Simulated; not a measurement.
A run of the program is set up as follows.

File input.yaml:

```yaml
crystal:
  lattice:
    - [3.8517263772, 0.0, 0.0]
    - [-1.9258631886, 3.3356928911, 0.0]
    - [0.0, 0.0, 7.125747]
  atoms:
    - { symbol: Sr, position: [0.0, 0.0, 0.0] }
    - { symbol: Mn, position: [0.3333333333, 0.6666666667, 0.612226], spin: 4.0 }
    - { symbol: Mn, position: [0.6666666667, 0.3333333333, 0.387774], spin: 4.0 }
    - { symbol: P, position: [0.3333333333, 0.6666666667, 0.294059] }
    - { symbol: P, position: [0.6666666667, 0.3333333333, 0.705941] }
hamiltonian:
  xc: pbesol
  pseudopotentials: { kind: paw }
magnetization:
  spin_polarized: true
kpoints:
  mp_grid: { grid: [8, 8, 4] }
  band_path:
    path:
      - [[0.0, 0.0, 0.0], [0.5, 0.0, 0.0], [0.3333333333, 0.3333333333, 0.0], [0.0, 0.0, 0.0], [0.0, 0.0, 0.5], [0.5, 0.0, 0.5], [0.3333333333, 0.3333333333, 0.5], [0.0, 0.0, 0.5]]
      - [[0.5, 0.0, 0.5], [0.5, 0.0, 0.0]]
      - [[0.3333333333, 0.3333333333, 0.0], [0.3333333333, 0.3333333333, 0.5]]
    npoints: 14
scf:
  occupations: { method: fermi_dirac, width: 0.05 }
  n_extra_bands: 12
output:
  forces: true
  stress: true
  eigenvalues: true
  fatbands: true
  write_density: true
  write_potential: true
  elf: true
  volumetric_format: npy
```

Potentials or basis: built-in PAW.

Command:

```console
$ dft run input.yaml --threads 2 --pin off --max-ram 5632MiB --backend cpu --events-out ev --progress --plain --runs-dir out
```

Problem. Estimate the largest force.

Solution. 0.268 eV/Å.

Problem. Predict the site moments.

Solution. Sr +0.00; Mn +1.93; P -0.08 μB.

Problem. Estimate the absolute moment.

Solution. 4.57 μB per cell.

Forces on the atoms (eV/Å):
```
Sr   0.000  0.000  0.000
Mn   0.000  0.000 -0.181
Mn   0.000  0.000  0.181
P    0.000  0.000  0.268
P    0.000  0.000 -0.268
```

Caveat: only a ferromagnetic start was run, and an antiferromagnetic order may lie lower in energy; the PAW data sets come from PBE, with cores solved anew for the run's functional, which leaves a small shift of forces and pressure.

**Measured values to compare with.**

From “First-order transitions at the Neel temperatures of trigonal SrMn2P2 and CaMn2P2 single crystals containing corrugated-honeycomb Mn sublattices”, 2021, arxiv:2105.02394, for a bulk crystal of SrMn2P2: band gap 0.124 ± 0.003 eV (from transport).

A measured gap of SrMn2P2 is 0.124 eV (from transport; “First-order transitions at the Neel temperatures of trigonal SrMn2P2 and CaMn2P2 single crystals containing corrugated-honeycomb Mn sublattices”, 2021, arxiv:2105.02394); the calculated 0.00 eV misses it by -0.12 eV. Spin-orbit coupling on Sr is left out. The value is that of PBEsol on a finite k mesh, which can miss the band edges, without temperature or zero-point motion. Semilocal functionals fall short of measured gaps as a rule. The run's magnetic order (collinear spin, ferromagnetic start) needn't be the measured crystal's. The cell is a database's relaxed one, not the measured one, which moves gaps too.

Cost: the PBEsol band structure behind this (5 atoms in its input) took 21 s on 2 threads of Intel Xeon Platinum 8375C (Ice Lake), with a peak memory of 0.8 GiB. The host was shared, and the program was a development build.
